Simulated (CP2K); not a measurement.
Crystal: PIr2.

```
Ir P
1.0
     3.91384    0.00000    0.00000
     1.95692    3.38948    0.00000
     1.95692    1.12983    3.19563
Ir P
2 1
Cartesian
  5.8708 3.3895 2.3967
  1.9569 1.1298 0.7989
  0.0000 0.0000 0.0000
```

Base run:

* Program: CP2K 2026.2
* Functional: r2SCAN
* Potentials or basis: POTENTIAL_UZH Ir GTH-SCAN-q17, P GTH-SCAN-q5; TZVP-MOLOPT-SCAN-GTH basis
* Density cutoff: 9184 eV
* k mesh: 8 × 8 × 8
* Occupations: fermi-dirac, width 0.01 eV
* Spin: no spin polarisation

Its results: band gap on the k mesh none (metal or under the smearing width); pressure -2.8 GPa.

**Question.** The run is repeated on the same cell with these changes: functional from r2SCAN to SCAN; occupations from fermi-dirac, width 0.01 eV to fermi-dirac, width 0.05 eV. What comes out?

**Answer.** Band gap on the k mesh none (metal or under the smearing width); pressure -6.2 GPa.

Caveats: the basis of atomic orbitals isn't converged, which shifts pressures, moduli and gaps.

Not every run made on this cell is shown here.

Wall-clock times with 3 atoms in the input: SCAN band structure, 88 s; r2SCAN band structure, 89 s. They ran on one thread of Arm Neoverse V2. Launch command: `OMP_NUM_THREADS=1 cp2k.psmp -i pir2_bands.inp -o pir2_bands.out`. The times give a sense of scale, and aren't a controlled comparison. The hosts were shared, so the times are rough.
